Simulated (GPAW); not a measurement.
A run of GPAW 26.7.0 is set up as follows.

Contents of run.py:

```python
from ase.dft.bandgap import bandgap
from ase.io import read, write
from ase.units import GPa
from gpaw import GPAW, PW

atoms = read('AlAs.xyz')

calc = GPAW(mode=PW(800),
            xc='LDA',
            kpts={'size': (8, 8, 8), 'gamma': True},
            occupations={'name': 'fermi-dirac', 'width': 0.05},
            setups='hgh',
            nbands=-7,
            convergence={'density': 1e-05, 'energy': 1e-05},
            maxiter=150,
            txt='gpaw.txt')
atoms.calc = calc
energy = atoms.get_potential_energy()
forces = atoms.get_forces()
stress = atoms.get_stress()
calc.write('gs.gpw')
write('result.traj', atoms)
print(f'Energy: {energy:.6f} eV')
print('Forces (eV/A):')
print(forces.round(4))
print('Stress (GPa):', (stress / GPa).round(3))
print('Fermi level:', round(calc.get_fermi_level(), 4), 'eV')
print(f'Gap: {bandgap(calc)[0]:.4f} eV, direct: {bandgap(calc, direct=True)[0]:.4f} eV')

path = atoms.cell.bandpath('GXWKGLUWLK,UX', npoints=60, eps=1e-4)
bs_calc = calc.fixed_density(kpts=path, symmetry='off', nbands=-17,
                             convergence={'bands': 'CBM+6.0', 'eigenstates': 1e-6}, txt='bands.txt')
bs = bs_calc.band_structure()
bs.write('bs.json')
print(f'Gap on the path: {bandgap(bs_calc)[0]:.4f} eV')
```

File AlAs.xyz:

```xyz
2
Lattice="0.0000000000 2.8304000000 2.8304000000 2.8304000000 0.0000000000 2.8304000000 2.8304000000 2.8304000000 0.0000000000" Properties=species:S:1:pos:R:3 pbc="T T T"
As     4.2456000000      4.2456000000      4.2456000000
Al     0.0000000000      0.0000000000      0.0000000000
```

Potentials or basis: HGH pseudopotentials, pw.

Launch:

```console
$ OMP_NUM_THREADS=1 python run.py
```

Problem. Estimate the band gap on the k mesh.

Solution. 1.37 eV, indirect (least direct gap 1.86 eV).

Problem. What does it give for the pressure?

Solution. -1.9 GPa.

Problem. What does it give for the band gap along the path?

Solution. 1.37 eV, indirect (least direct gap 1.86 eV).

Levels at the corners of the path, in eV from the valence-band top:
```
point  band 1  band 2  band 3  band 4  band 5  band 6  band 7  band 8
    Γ  -11.92    0.00    0.00    0.00    1.86    4.26    4.26    4.26
    X   -9.98   -5.45   -2.18   -2.18    1.37    2.22   10.24   10.24
    W   -9.95   -5.10   -3.19   -2.84    4.29    5.57    5.65    6.00
    K  -10.01   -5.19   -3.43   -1.81    2.17    4.91    8.15    8.24
    Γ  -11.92    0.00    0.00    0.00    1.86    4.26    4.26    4.26
    L  -10.52   -5.59   -0.83   -0.83    2.02    4.67    4.67    7.64
    U  -10.01   -5.19   -3.43   -1.81    2.17    4.91    8.15    8.24
    W   -9.95   -5.10   -3.19   -2.84    4.29    5.57    5.65    6.00
    L  -10.52   -5.59   -0.83   -0.83    2.02    4.67    4.67    7.64
    K  -10.01   -5.19   -3.43   -1.81    2.17    4.91    8.15    8.24
    U  -10.01   -5.19   -3.43   -1.81    2.17    4.91    8.15    8.24
    X   -9.98   -5.45   -2.18   -2.18    1.37    2.22   10.24   10.24
```

Caveat: HGH potentials are hard and often keep d shells in the core, so these values are rough. As with any semilocal functional, this LDA gap is likely too small.

The LDA band structure behind this (2 atoms in its input) needed 47 s of wall time on one thread of Intel Xeon Platinum 8259CL (Skylake/Cascade Lake). The host was shared, so the time is rough.
